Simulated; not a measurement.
**Energy ranking of Bi2Te2S structures**

Theory: DFT PBE, scalar-relativistic, plane waves, PAW. Settings: cutoff 420 eV, Γ-centred meshes no coarser than 0.19 Å⁻¹ for metals and 0.3 Å⁻¹ for insulators (2π included), Gaussian smearing.

These are static lattice energies at zero pressure. Only the structures computed here compete, so a lower one can exist. The k mesh leaves about 4 meV/atom of noise in metals. Weakly bound directions are ill-defined at this level, which has no dispersion term (Bi2Te2S R-3m, Bi2Te2S R3m). Spin–orbit coupling is left out. No run is spin-polarised.

```json
{"#": "1", "started from": "database cell", "space group": "R-3m (No. 166)", "atoms": "5", "V (Å³/atom)": "34.0", "ΔE (meV/atom)": "0", "gap on mesh (eV)": "0.62"}
{"#": "2", "started from": "database cell", "space group": "R3m (No. 160)", "atoms": "5", "V (Å³/atom)": "33.6", "ΔE (meV/atom)": "49", "gap on mesh (eV)": "1.03"}
{"#": "3", "started from": "database cell", "space group": "C2/m (No. 12)", "atoms": "5", "V (Å³/atom)": "36.5", "ΔE (meV/atom)": "224", "gap on mesh (eV)": "0.14"}
{"#": "4", "started from": "ThCr2Si2 type, changed", "space group": "I4/mmm (No. 139)", "atoms": "5", "V (Å³/atom)": "32.6", "ΔE (meV/atom)": "530", "gap on mesh (eV)": "0.00"}
```

The lowest structure: Space group R-3m (No. 166), trigonal, a = 4.296 Å, c = 31.881 Å. Bi is coordinated by 3 S at 3.04 Å and 3 Te at 3.06 Å; around Te lie 3 Bi at 3.06 Å; around S lie 6 Bi at 3.04 Å. Its energy against the elements is -0.294 eV/atom. Energies over the elements count from the lowest elemental structures computed at the same level, with no empirical corrections.

```cif
data_structure
_symmetry_space_group_name_H-M 'R-3m:H'
_symmetry_Int_Tables_number 166
_cell_length_a 4.2959
_cell_length_b 4.2959
_cell_length_c 31.8814
_cell_angle_alpha 90.000
_cell_angle_beta 90.000
_cell_angle_gamma 120.000
_cell_volume 509.54
loop_
_atom_site_label
_atom_site_type_symbol
_atom_site_symmetry_multiplicity
_atom_site_Wyckoff_symbol
_atom_site_fract_x
_atom_site_fract_y
_atom_site_fract_z
_atom_site_occupancy
Bi1 Bi 6 c 0.66667 0.33333 0.94509 1
Te1 Te 6 c 0.33333 0.66667 0.88904 1
S1 S 3 a 0.00000 0.00000 0.00000 1
```

The second: Space group R3m (No. 160), trigonal, a = 4.314 Å, c = 31.259 Å. Bi on Wyckoff site a (1 atom of the primitive cell) has 3 Te at 3.06 Å and 3 Te at 3.29 Å; around Bi on Wyckoff site a (1 atom of the primitive cell) lie 3 S at 2.81 Å and 3 Te at 3.25 Å; Te on Wyckoff site a (1 atom of the primitive cell) has 6 Bi at 3.25–3.29 Å; around Te on Wyckoff site a (1 atom of the primitive cell) lie 3 Bi at 3.06 Å.

Time and hardware: 13 of the runs behind this (inputs of 2 to 32 atoms) took 10 s to 15 min of wall time each (median 2.8 min), on 1 to 10 threads of various Arm Neoverse and Intel Xeon processors (where recorded). Launch command of the longest: `dft run input.yaml --threads 1 --pin off --max-ram 2560MiB --backend cpu --events-out ev --progress --plain --runs-dir out`. Some hosts were shared, and the program was a development build.
